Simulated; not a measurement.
Structure from Materials Project entry mp-1018029 (possibly hypothetical), not relaxed further.

An input for CuPd and the output that it gave: DFT, PBEsol, all-electron LAPW, scalar-relativistic.

```yaml
crystal:
  lattice:
    - [2.98041717, 0.0, 0.0]
    - [0.0, 2.98041717, 0.0]
    - [0.0, 0.0, 2.98041717]
  atoms:
    - { symbol: Cu, position: [0.0, 0.0, 0.0] }
    - { symbol: Pd, position: [0.5, 0.5, 0.5] }
kpoints:
  mp_grid: { grid: [12, 12, 12] }
  band_path:
    path:
      - [0.0, 0.0, 0.0]
      - [0.0, 0.5, 0.0]
      - [0.5, 0.5, 0.0]
      - [0.0, 0.0, 0.0]
      - [0.5, 0.5, 0.5]
      - [0.0, 0.5, 0.0]
      - [0.5, 0.5, 0.5]
      - [0.5, 0.5, 0.0]
    npoints: 8
scf:
  occupations: { method: fermi_dirac, width: 0.08 }
hamiltonian:
  xc: pbesol
  pseudopotentials: { kind: all_electron, lapw: { basis_error: 0.00025 } }
output:
  forces: true
  stress: true
  eigenvalues: true
  fatbands: true
  populations: true
  dos: { projected: true, de: 0.2, e_range: [-14, 8] }
```

The log:

```
Cu: projections on atomic orbitals take those of the free atom 1s2 2s2 2p6 3s2 3p6 3d10 4s1, of charge +0.00 (hamiltonian.pseudopotentials.projection_atoms)
Pd: projections on atomic orbitals take those of the free atom 1s2 2s2 2p6 3s2 3p6 3d10 4s2 4p6 4d10, of charge +0.00 (hamiltonian.pseudopotentials.projection_atoms)
LAPW: plane waves up to 9.485 Å⁻¹, error target 2.5e-4 eV per atom; small_component_spin mean_spin; Cu in spheres of 1.275 Å, 19 of its electrons in bands, Dirac shells []; Pd in spheres of 1.306 Å, 28 of its electrons in bands, Dirac shells []
Engine: dft
Pseudopotentials: kind: all_electron
Pseudopotential: Cu, LAPW, valence charge 19, Koelling and Harmon's equation, gaussian nucleus
Pseudopotential: Pd, LAPW, valence charge 28, Koelling and Harmon's equation, gaussian nucleus
Functional definition: PBEsol
  exchange = pbesol_x
  correlation = pbesol_c
Crystal: 2 atoms, lattice volume = 26.475 Å³
Basis set: ecut = 342.73900916303484 eV, 389 PW (Γ), exchange–correlation at level 2
Bands: 29, of which v1, the nominal top of the filled ones, is band 24 counted from 1 (23 counted from 0)
Symmetry: 48 space group operations
Space group: Pm-3m (ITA 221), of the structure as read, at distance tolerance 3.0e-5 Å
k-points: 84 of 1728
Non-local potential: Cu, projectors of the file, none
Non-local potential: Pd, projectors of the file, none
Initial density: superposition of atomic densities (chi_scale 0.1, normalization cell, long waves kept (reshape's long-wave potential 0.00 eV rms))
Initial wavefunctions: plane waves of lowest kinetic energy (no species holds an atomic orbital)
Functional: x = pbesol(κ = 0.804, μ = 0.12345679012345678), c = pbesol(β = 0.046)
iter 1 solved again at ethr=3.16e-3 eV; its pass at ethr=1.00e-1 eV (dr2=1.49e0 eV) is discarded
SCF iter   1: F=—  HF=-182240.700904 eV  |F-HF|=—  |Δ(HF+E_count)|=         —  Δρ=7.49e-2  dr2=1.49e0  ethr=3.16e-3  ⟨swp⟩=2.0  Hψ=15999  notcnv=0
preconditioner: auto → Kerker (q_TF=auto, 3.002 Å⁻¹)  [metal: Δε(μ)=0.006 eV  Ē_g=11.387 eV  σ=0.080 eV  W_gap=0.02  n_scr=18 (ndim 8)  ℏωp=33.1 eV  f_vac=0.000  D(μ)=2.62/eV (n_scr^D=32)]
iter 2 solved again at ethr=6.01e-5 eV; its pass at ethr=3.16e-3 eV (dr2=2.82e-2 eV) is discarded
SCF iter   2: F=—  HF=-182239.553765 eV  |F-HF|=—  |Δ(HF+E_count)|=    1.15e0  Δρ=1.39e-2  dr2=2.83e-2  ethr=6.01e-5  ⟨swp⟩=2.0  Hψ=12035  notcnv=0
SCF iter   3: F=—  HF=-182238.668509 eV  |F-HF|=—  |Δ(HF+E_count)|=   8.85e-1  Δρ=1.55e-2  dr2=4.80e-2  ethr=6.01e-5  ⟨swp⟩=3.0  Hψ=8228  notcnv=0
SCF iter   4: F=—  HF=-182238.677246 eV  |F-HF|=—  |Δ(HF+E_count)|=         —  Δρ=1.91e-2  dr2=1.52e-1  ethr=6.01e-5  ⟨swp⟩=2.2  Hψ=6929  notcnv=0
the basis was enlarged: its passes take 211.6 KiB over the memory plan, 1 of 1 planned eigensolver slots
SCF iter   5: F=—  HF=-182238.622008 eV  |F-HF|=—  |Δ(HF+E_count)|=   5.52e-2  Δρ=6.47e-3  dr2=1.66e-2  ethr=6.01e-5  ⟨swp⟩=2.0  Hψ=6510  notcnv=0
SCF iter   6: F=—  HF=-182238.622796 eV  |F-HF|=—  |Δ(HF+E_count)|=   7.88e-4  Δρ=1.62e-3  dr2=1.08e-3  ethr=3.53e-5  ⟨swp⟩=2.0  Hψ=6623  notcnv=0
SCF iter   7: F=—  HF=-182238.622348 eV  |F-HF|=—  |Δ(HF+E_count)|=   4.48e-4  Δρ=9.18e-4  dr2=1.73e-4  ethr=2.30e-6  ⟨swp⟩=2.0  Hψ=6923  notcnv=0
SCF iter   8: F=—  HF=-182238.622172 eV  |F-HF|=—  |Δ(HF+E_count)|=   1.76e-4  Δρ=1.88e-4  dr2=1.19e-5  ethr=3.68e-7  ⟨swp⟩=2.0  Hψ=6923  notcnv=0
SCF iter   9: F=—  HF=-182238.622172 eV  |F-HF|=—  |Δ(HF+E_count)|=   3.09e-7  Δρ=9.29e-5  dr2=4.19e-6  ethr=2.53e-8  ⟨swp⟩=2.0  Hψ=6923  notcnv=0
SCF iter  10: F=—  HF=-182238.622170 eV  |F-HF|=—  |Δ(HF+E_count)|=   1.27e-6  Δρ=2.41e-5  dr2=2.14e-7  ethr=8.92e-9  ⟨swp⟩=2.0  Hψ=6923  notcnv=0
SCF iter  11: F=-182238.622170 eV  HF=-182238.622170 eV  |F-HF|=2.90e-8  |Δ(HF+E_count)|=   3.29e-8  Δρ=6.75e-6  dr2=9.62e-9  ethr=4.56e-10  ⟨swp⟩=2.0  Hψ=6923  notcnv=0
SCF 1 converged in 11 iterations: F = -182238.622170 eV  dr2 = 9.62e-9
NSCF: frozen V_eff on 57 k-points
SCF converged after 11 iterations
Free energy (F): -182238.622170 eV
Harris-Foulkes:  -182238.622170 eV  (|F-HF|=2.90e-8)
Internal energy: -182238.590770 eV  (E = F + TS)
E sigma→0 (E₀):  -182238.606470 eV
Entropy (-TS):   -0.031400 eV (-15.700 meV/atom)
Fermi energy:    18.871087 eV
--- Per-component energies (eV) ---
  E_band       = -3505.101548
  E_kinetic    = 188980.709283
  E_xc         = -5659.287162
  E_electrostatic = -365560.012890  (all electrons and nuclei)
  E_smearing   = -0.031400  (= −TS)
  E_closure    = 0.000000  (closes the sum)
  E_atoms      = -182229.607671  (free atoms, spherical and without spin; not in F)
  Σ components = -182238.622170   (vs F -182238.622170, Δ=0.00e0)
  Basis errors (estimates in eV, not in F): energy 5.8e-5 per atom: plane waves 5.4e-5 (2.8e-5 summed), levels above the bands 1.7e-53, relativity 6.5e-9, radial functions 4.0e-6, core shells 2.8e-7; eigenvalues (radial functions only) 3.1e-7; not estimated: angular momenta, meshes, grids; target (lapw.basis_error) 2.5e-4; muffin-tin radii Cu 1.275 Å, Pd 1.306 Å
--- Forces (eV/Å), atoms counted from 1 ---
  atom   1  Cu     0.00000000     0.00000000    -0.00000000
  atom   2  Pd    -0.00000000     0.00000000    -0.00000000
  max |Σ_I F_I| component: 4.90e-30 eV/Å
--- Stress (GPa, compression-positive) ---
       -3.363633      -0.000000       0.000000
       -0.000000      -3.363633       0.000000
        0.000000       0.000000      -3.363633
  P = ⅓ Tr σ = -3.3636 GPa (-33.636 kbar)
--- Band table (eV; the first three rows and the last of 84) ---
  k-point 0: bands = ["-305.2414", "-305.2414", "-305.2414", "-305.2372", "-305.2372", "-92.5652", "-64.8864", "-50.0948", "-50.0948", "-50.0948", "-30.6017", "-30.6017", "-30.6017", "10.9518", "14.2649", "14.2649", "16.3919", "16.3919", "16.3919", "17.7440", "17.7440", "18.7237", "18.7237", "18.7237", "27.7533", "27.7533", "27.7533", "34.8734", "34.8734"]
  k-point 1: bands = ["-305.2414", "-305.2414", "-305.2414", "-305.2372", "-305.2372", "-92.5652", "-64.8860", "-50.0954", "-50.0948", "-50.0948", "-30.6082", "-30.6013", "-30.6013", "11.0865", "14.3187", "14.3334", "16.3904", "16.3904", "16.4273", "17.6882", "17.7662", "18.5973", "18.5973", "18.6846", "26.9390", "28.0308", "28.0308", "34.7734", "35.1667"]
  k-point 2: bands = ["-305.2414", "-305.2414", "-305.2414", "-305.2372", "-305.2372", "-92.5651", "-64.8849", "-50.0969", "-50.0946", "-50.0946", "-30.6258", "-30.6000", "-30.6000", "11.4810", "14.4767", "14.5203", "16.3911", "16.3911", "16.5311", "17.5246", "17.8295", "18.2697", "18.2697", "18.5708", "25.2241", "28.8087", "28.8087", "34.5001", "35.2403"]
  k-point 83: bands = ["-305.2414", "-305.2414", "-305.2414", "-305.2372", "-305.2372", "-92.5639", "-64.8681", "-50.1020", "-50.1020", "-50.1020", "-30.6787", "-30.6787", "-30.6787", "14.9047", "14.9047", "14.9047", "16.1923", "16.1923", "16.1923", "17.6235", "17.6235", "18.6492", "18.6492", "25.2032", "26.7715", "26.7715", "26.7715", "28.1731", "28.1731"]
--- Löwdin populations: 2 sites ---
  site symbol       q [e]
     0     Cu     29.0610
     1     Pd     45.5341
  spilling = 0.005398 (of n_electrons = 75.000000)
```

Spin polarisation is left out, and whether a magnetic state lies lower isn't shown here.

Timing: the run behind this (2 atoms in its input) needed 45 s of wall time on one thread (processor not recorded). The program was a development build.
